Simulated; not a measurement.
# CdAu: computed DOS

```cif
data_structure
_symmetry_space_group_name_H-M 'Pmma'
_symmetry_Int_Tables_number 51
_cell_length_a 4.7645
_cell_length_b 3.1540
_cell_length_c 4.8644
_cell_angle_alpha 90.000
_cell_angle_beta 90.000
_cell_angle_gamma 90.000
_cell_volume 73.10
loop_
_atom_site_label
_atom_site_type_symbol
_atom_site_symmetry_multiplicity
_atom_site_Wyckoff_symbol
_atom_site_fract_x
_atom_site_fract_y
_atom_site_fract_z
_atom_site_occupancy
Cd1 Cd 2 e 0.25000 0.00000 0.31200 1
Au1 Au 2 f 0.25000 0.50000 0.81200 1
```

The runs use the primitive cell with vectors (4.764, 0.000, 0.000), (0.000, 3.154, 0.000), (0.000, 0.000, 4.864) Å, to which the k mesh refers.

The geometry is COD entry 1510072, unchecked; take it as a test cell.

Spin–orbit coupling is left out, though it moves levels of the heavy atoms by tenths of an eV or more.

These are results of DFT, PBE, all-electron LAPW, scalar-relativistic, not measurements.

Sampling and basis: a Γ-centred 8×12×8 k mesh, Fermi–Dirac smearing of 0.08 eV, basis error target 1 meV/atom, no spin polarisation.

(1) Where is the centre of the filled Cd 4d states between -14 eV and the top of the filled states?

(2) Tabulate the density of states.

Answers

(1) -8.84 eV from the Fermi level.

(2) States per eV and cell, averaged over 0.4 eV, from -9.8 to 6.8 eV, with energies (bin centres) from the Fermi level; empty bins are left out. The partial columns, the largest 4 alone, are projections on Löwdin-orthogonalised atomic shells (those that the program's projection atoms carry: the occupied ones and, for some elements, an empty d or f shell; other empty shells have no column), summed over atoms of an element. Weights on diffuse s and p shells depend on that basis and aren't pure angular character.
```json
{"E (eV)": "-9.7", "total": "2.99", "Cd 4d": "2.63", "Au 5d": "0.12", "Au 6s": "0.18", "Cd 5s": "0.04"}
{"E (eV)": "-9.3", "total": "20.47", "Cd 4d": "18.83", "Au 5d": "0.68", "Au 6s": "0.54", "Cd 5s": "0.37"}
{"E (eV)": "-8.9", "total": "19.45", "Cd 4d": "18.33", "Au 5d": "0.56", "Au 6s": "0.23", "Cd 5s": "0.29"}
{"E (eV)": "-8.5", "total": "7.86", "Cd 4d": "7.45", "Au 5d": "0.14", "Au 6s": "0.12", "Cd 5s": "0.14"}
{"E (eV)": "-8.1", "total": "0.61", "Cd 4d": "0.21", "Au 5d": "0.02", "Au 6s": "0.19", "Cd 5s": "0.18"}
{"E (eV)": "-7.7", "total": "0.63", "Cd 4d": "0.11", "Au 5d": "0.04", "Au 6s": "0.24", "Cd 5s": "0.24"}
{"E (eV)": "-7.3", "total": "0.78", "Cd 4d": "0.09", "Au 5d": "0.09", "Au 6s": "0.29", "Cd 5s": "0.30"}
{"E (eV)": "-6.9", "total": "1.02", "Cd 4d": "0.09", "Au 5d": "0.20", "Au 6s": "0.38", "Cd 5s": "0.34"}
{"E (eV)": "-6.5", "total": "1.43", "Cd 4d": "0.11", "Au 5d": "0.45", "Au 6s": "0.43", "Cd 5s": "0.41"}
{"E (eV)": "-6.1", "total": "3.66", "Cd 4d": "0.27", "Au 5d": "2.21", "Au 6s": "0.34", "Cd 5s": "0.81"}
{"E (eV)": "-5.7", "total": "1.85", "Cd 4d": "0.09", "Au 5d": "1.40", "Au 6s": "0.12", "Cd 5s": "0.21"}
{"E (eV)": "-5.3", "total": "8.58", "Cd 4d": "0.33", "Au 5d": "7.44", "Au 6s": "0.48", "Cd 5s": "0.20"}
{"E (eV)": "-4.9", "total": "8.90", "Cd 4d": "0.34", "Au 5d": "7.88", "Au 6s": "0.32", "Cd 5s": "0.20"}
{"E (eV)": "-4.5", "total": "6.81", "Cd 4d": "0.23", "Au 5d": "6.20", "Au 6s": "0.12", "Cd 5s": "0.13"}
{"E (eV)": "-4.1", "total": "7.97", "Cd 4d": "0.24", "Au 5d": "7.33", "Au 6s": "0.13", "Cd 5s": "0.15"}
{"E (eV)": "-3.7", "total": "9.25", "Cd 4d": "0.26", "Au 5d": "8.54", "Au 6s": "0.17", "Cd 5s": "0.20"}
{"E (eV)": "-3.3", "total": "3.51", "Cd 4d": "0.07", "Au 5d": "2.96", "Au 6s": "0.19", "Cd 5s": "0.20"}
{"E (eV)": "-2.9", "total": "1.21", "Cd 4d": "0.03", "Au 5d": "0.70", "Au 6s": "0.23", "Cd 5s": "0.17"}
{"E (eV)": "-2.5", "total": "1.15", "Cd 4d": "0.03", "Au 5d": "0.49", "Au 6s": "0.33", "Cd 5s": "0.18"}
{"E (eV)": "-2.1", "total": "1.13", "Cd 4d": "0.03", "Au 5d": "0.38", "Au 6s": "0.34", "Cd 5s": "0.19"}
{"E (eV)": "-1.7", "total": "1.42", "Cd 4d": "0.03", "Au 5d": "0.42", "Au 6s": "0.44", "Cd 5s": "0.23"}
{"E (eV)": "-1.3", "total": "1.15", "Cd 4d": "0.02", "Au 5d": "0.26", "Au 6s": "0.31", "Cd 5s": "0.23"}
{"E (eV)": "-0.9", "total": "1.02", "Cd 4d": "0.02", "Au 5d": "0.18", "Au 6s": "0.23", "Cd 5s": "0.21"}
{"E (eV)": "-0.5", "total": "1.23", "Cd 4d": "0.02", "Au 5d": "0.18", "Au 6s": "0.29", "Cd 5s": "0.25"}
{"E (eV)": "-0.1", "total": "1.18", "Cd 4d": "0.02", "Au 5d": "0.14", "Au 6s": "0.26", "Cd 5s": "0.25"}
{"E (eV)": "0.3", "total": "1.13", "Cd 4d": "0.01", "Au 5d": "0.11", "Au 6s": "0.26", "Cd 5s": "0.24"}
{"E (eV)": "0.7", "total": "1.04", "Cd 4d": "0.01", "Au 5d": "0.09", "Au 6s": "0.22", "Cd 5s": "0.22"}
{"E (eV)": "1.1", "total": "1.08", "Cd 4d": "0.01", "Au 5d": "0.08", "Au 6s": "0.24", "Cd 5s": "0.24"}
{"E (eV)": "1.5", "total": "1.08", "Cd 4d": "0.01", "Au 5d": "0.07", "Au 6s": "0.28", "Cd 5s": "0.27"}
{"E (eV)": "1.9", "total": "0.91", "Cd 4d": "0.01", "Au 5d": "0.05", "Au 6s": "0.23", "Cd 5s": "0.24"}
{"E (eV)": "2.3", "total": "0.91", "Cd 4d": "0.01", "Au 5d": "0.05", "Au 6s": "0.20", "Cd 5s": "0.27"}
{"E (eV)": "2.7", "total": "1.54", "Cd 4d": "0.01", "Au 5d": "0.08", "Au 6s": "0.28", "Cd 5s": "0.42"}
{"E (eV)": "3.1", "total": "1.80", "Cd 4d": "0.01", "Au 5d": "0.08", "Au 6s": "0.30", "Cd 5s": "0.46"}
{"E (eV)": "3.5", "total": "1.62", "Cd 4d": "0.01", "Au 5d": "0.05", "Au 6s": "0.20", "Cd 5s": "0.32"}
{"E (eV)": "3.9", "total": "1.52", "Cd 4d": "0.01", "Au 5d": "0.04", "Au 6s": "0.16", "Cd 5s": "0.24"}
{"E (eV)": "4.3", "total": "1.23", "Cd 4d": "0.00", "Au 5d": "0.03", "Au 6s": "0.10", "Cd 5s": "0.15"}
{"E (eV)": "4.7", "total": "1.77", "Cd 4d": "0.00", "Au 5d": "0.03", "Au 6s": "0.09", "Cd 5s": "0.14"}
{"E (eV)": "5.1", "total": "1.84", "Cd 4d": "0.00", "Au 5d": "0.03", "Au 6s": "0.07", "Cd 5s": "0.11"}
{"E (eV)": "5.5", "total": "1.71", "Cd 4d": "0.00", "Au 5d": "0.02", "Au 6s": "0.05", "Cd 5s": "0.08"}
{"E (eV)": "5.9", "total": "1.35", "Cd 4d": "0.00", "Au 5d": "0.01", "Au 6s": "0.03", "Cd 5s": "0.04"}
{"E (eV)": "6.3", "total": "1.61", "Cd 4d": "0.00", "Au 5d": "0.01", "Au 6s": "0.03", "Cd 5s": "0.04"}
{"E (eV)": "6.7", "total": "1.65", "Cd 4d": "0.00", "Au 5d": "0.01", "Au 6s": "0.03", "Cd 5s": "0.03"}
```

The run behind this (4 atoms in its input) needed 4.3 min of wall time on one thread (processor not recorded). The program was a development build.
